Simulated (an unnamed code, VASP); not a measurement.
## InAs: VASP beside the unnamed code

```
CELL_PARAMETERS angstrom
4.31140 0.00000 0.00000
-2.15570 3.73378 0.00000
0.00000 0.00000 7.08879
ATOMIC_POSITIONS crystal
In 0.33333 0.66667 0.00059
In 0.66667 0.33333 0.50059
As 0.33333 0.66667 0.37491
As 0.66667 0.33333 0.87491
```

Measurements of this composition are mostly on another form, of space group No. 216.

Alike in both runs: task relaxation of cell and atoms; functional RPBE; dispersion D4; k mesh 7 × 7 × 4; occupations fermi-dirac, width 0.05 eV; no spin polarisation.

|  | VASP | unnamed code |
| --- | --- | --- |
| version | VASP 6.6.1 | unnamed code |
| potentials or method | VASP PAW PBE potentials, release 64 (In_d, As) | unnamed-code PAW |
| plane-wave cutoff (eV) | 600 | 420 |
| valence electrons in the cell | 36 | 56 |

```csv
,VASP,unnamed code,unnamed code less VASP
relaxed volume (Å³/atom),28.48,28.43,-0.046
relaxed cell length with the largest relative difference (Å),4.310,4.307,-0.0026
```

The two sets of potentials don't hold the same shells in valence.

Caveats: the PAW data sets were made with another functional, which shifts forces and pressure a little (VASP); pairwise dispersion overbinds metals, which lowers pressure and volume (VASP); the plane-wave basis is chosen anew once the cell has moved, so the energies of steps on either side of that aren't comparable (unnamed code); the PAW data sets come from PBE, with cores solved anew for the run's functional, which leaves a small shift of forces and pressure (unnamed code).

Time and hardware:

|  | VASP | unnamed code |
| --- | --- | --- |
| wall time | not given | 21 s |
| run on | 1 core | 2 threads |
| processor | AMD EPYC 9R45 (Zen 5) | Intel Xeon at 2.5 GHz (Skylake/Cascade Lake) |
| launch command | `mpirun -np 1 vasp_std > vasp.out` | `dft run input.yaml --threads 2 --pin off --max-ram 5632MiB --backend cpu --events-out ev --progress --plain --runs-dir out` |

Each run was timed once on a host shared with other jobs, which can slow it. The unnamed code's time covers its whole relaxation, of 4 steps. The unnamed code was a development build.
